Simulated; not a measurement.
Structure: LaAgSb2 (started from an entry of an open crystallographic database), at its r2SCAN minimum. Space group P4/nmm (No. 129), tetragonal; a = 4.402 Å, c = 11.097 Å in the conventional setting, 26.88 Å³ an atom. La is surrounded by 8 Sb at 3.28–3.45 Å; Ag is surrounded by 4 Sb at 2.88 Å; Sb is surrounded by 4 Ag at 2.88 Å and 4 La at 3.28 Å; Sb is surrounded by 4 Sb at 3.11 Å and 4 La at 3.45 Å.

```cif
data_structure
_symmetry_space_group_name_H-M 'P4/nmm:1'
_symmetry_Int_Tables_number 129
_cell_length_a 4.4019
_cell_length_b 4.4019
_cell_length_c 11.0968
_cell_angle_alpha 90.000
_cell_angle_beta 90.000
_cell_angle_gamma 90.000
_cell_volume 215.02
loop_
_atom_site_label
_atom_site_type_symbol
_atom_site_symmetry_multiplicity
_atom_site_Wyckoff_symbol
_atom_site_fract_x
_atom_site_fract_y
_atom_site_fract_z
_atom_site_occupancy
La1 La 2 c 0.50000 0.00000 0.73908 1
Ag1 Ag 2 a 0.00000 0.00000 0.00000 1
Sb1 Sb 2 c 0.50000 0.00000 0.16786 1
Sb2 Sb 2 b 0.00000 0.00000 0.50000 1
```

The questions ask for values computed with an electronic-structure code on this geometry. Non-magnetic throughout; all numbers are computed.

Given (6×6×2 mesh): PBE gives no gap: the lowest nominally empty band dips 0.76 eV below the top of the last filled one (its bottom at X, the top at Z), so the cell is a metal or semimetal at this level.

Q: How does the gap change from PBE to PBE+SOC (6×6×2)?

A: With PBE+SOC the bands overlap by 0.65 eV (counted from 1, band 120 peaks at Γ and band 121 bottoms out at X): no gap.

Q: What does r2SCAN give for the gap (6×6×2 mesh)?

A: With r2SCAN the bands overlap by 0.65 eV (counted from 1, band 60 peaks at Z and band 61 bottoms out at X): no gap.

Q: What do these levels agree on?

A: No level opens a gap, but no hybrid is among them, and semilocal functionals can close a real gap.

Only the levels marked +SOC include spin-orbit coupling.

Timing: 5 timed runs behind this (inputs of 8 atoms) took 5.5 to 98 s of wall time each (median 20 s), on 2 threads of AMD EPYC 7R13 (Zen 3), plus one NVIDIA H100 GPU for one of the runs. Of these: r2SCAN single point, 19 s on 2 threads; PBE band structure, 20 s on 2 threads; r2SCAN relaxation, 60 s on 2 threads; PBE relaxation, 98 s on 2 threads. This isn't a like-for-like benchmark. The hosts were shared, so the times are rough. The program was a development build.
